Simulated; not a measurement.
Crystal: SnS.

```
Sn S
1.0
    11.20000    0.00000    0.00000
     0.00000    3.98700    0.00000
     0.00000    0.00000    4.33400
Sn S
4 4
Direct
  0.88060 0.75000 0.88020
  0.61940 0.25000 0.38020
  0.38060 0.75000 0.61980
  0.11940 0.25000 0.11980
  0.14920 0.75000 0.52070
  0.35080 0.25000 0.02070
  0.64920 0.75000 0.97930
  0.85080 0.25000 0.47930
```

Base run:

```yaml
Program: an electronic-structure code
Functional: PBE
Potentials_or_basis: built-in PAW
Cutoff: "420 eV (not typed: the program's choice for these potentials)"
k_mesh: 4 × 9 × 9
Occupations: fermi-dirac, width 0.05 eV
Spin: no spin polarisation
```

Its results: band gap on the k mesh 0.77 eV, indirect (least direct gap 0.98 eV); pressure 2.3 GPa; largest force 0.133 eV/Å.

Problem. The run is repeated on the same cell with these changes: potentials or basis from built-in PAW to PseudoDojo standard (PBE files); cutoff from 420 eV (not typed: the program's choice for these potentials) to 980 eV; k mesh from 4 × 9 × 9 to 3 × 7 × 6. What comes out?

Solution. Band gap on the k mesh 0.95 eV, indirect (least direct gap 1.01 eV); pressure 2.3 GPa; largest force 0.142 eV/Å.

Caveats: spin-orbit coupling is left out, which moves the levels of the heavy elements; odd divisions of the mesh miss points on the zone boundary, where band edges often lie, so the gap on the mesh can be too wide (some runs); the k mesh misses the band edges, so the gap on the mesh is wider than the one along the path (some runs).

Wall times with 8 atoms in the input: PBE single point, 24 s; PBE band structure, 1.9 min. They ran on 2 threads of Arm Neoverse V1. Launch command: `dft run input.yaml --threads 2 --pin off --max-ram 5120MiB --backend cpu --events-out ev --progress --plain --runs-dir out`. This isn't a like-for-like benchmark. The hosts were shared with other jobs. The program was a development build.
